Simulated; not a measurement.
## A point defect in AlP

Computed with DFT PBE, scalar-relativistic, plane waves, PAW. Run with 420 eV cutoff, 2×2×2 k-mesh, shifted by half a step, Gaussian smearing of 0.01 eV, collinear spin in charge +1, -1 alone.

Host crystal, relaxed:

```yaml
crystal:
  lattice:
    - [3.88762, 0.00000, 0.00000]
    - [-1.94381, 3.36678, 0.00000]
    - [0.00000, 0.00000, 6.38084]
  atoms:
    - { symbol: Al, position: [0.33333, 0.66667, 0.00005] }
    - { symbol: Al, position: [0.66667, 0.33333, 0.50005] }
    - { symbol: P, position: [0.33333, 0.66667, 0.37495] }
    - { symbol: P, position: [0.66667, 0.33333, 0.87495] }
```

Supercell of 48 atoms, rows in host cell vectors: -2 0 -1; 2 2 -1; 0 -2 -1. Atoms relax at the host's cell, keeping the symmetry that the supercell leaves at the site. The cell is small, so energies carry finite-size errors of tenths of an eV. The host's Kohn–Sham gap is 1.96 eV. Atoms are taken from and returned to the elements' standard states. Charged cells are corrected for image charges with the computed static dielectric tensor (mean 10.5) and aligned with the host's potential at far atoms (alignment terms reach 0.12 eV). No band-filling term is added, and the Fermi level counts from the host's valence band top.

Starting moments were lost in some runs.

The defect is a foreign atom on an Al site at (0.333, 0.667, 0.000) of the host cell.

```tsv
charge	E_f at the valence band top (eV)	over the neutral state (eV)	moment (μB)	largest move (Å)	atoms near the site
+1	0.67	0.24	0.00	0.01	4 P at 2.39 Å
0	0.43	0.00	0.00	0.01	3 P at 2.39 Å, 1 P at 2.40 Å
-1	2.67	2.24	0.50	0.02	3 P at 2.40 Å, 1 P at 2.41 Å
```

Among the charges computed the stable one is 0 at the valence band top and stays so across the gap. In charge +1, -1 the extra carrier would gain by moving to a band edge of the host, so it isn't bound in the gap. In charge +1, -1 the cell has partly filled bands: a level of the defect may be part filled, the carrier may sit in the host's bands, or levels may cross between the k points, so transitions that involve it are doubtful. Fractional moments come from partly filled bands of the small cell.

Problem. Which element is it? Judge by the nearest distance in charge 0 and covalent radii.
A. Hf
B. Sc
C. Na
D. Ga
E. Be

Solution. D. The nearest neighbour is P at 2.39 Å, and the summed covalent radii with P are 2.03 Å for Be, 2.29 Å for Ga, 2.82 Å for Hf, 2.73 Å for Na, 2.77 Å for Sc, so Ga fits best. Bonds can miss such sums by a tenth of an ångström or more.

Cost: 7 of the runs behind this needed 1.9 s to 2.2 min of wall time each (median 28 s), on 1 to 4 threads of Arm Neoverse V1 or Intel Xeon 6975P-C (Granite Rapids), where recorded. Among them: PBE single point, 4.6 s on 4 threads; PBE relaxation (3 runs), 35 s to 2.2 min each on 4 threads. Launch command of the longest: `dft run input.yaml --threads 4 --pin off --max-ram 6144MiB --backend cpu --events-out ev --progress --plain --runs-dir out`. This isn't a like-for-like benchmark. Some machines were shared with other jobs. The program was a development build.
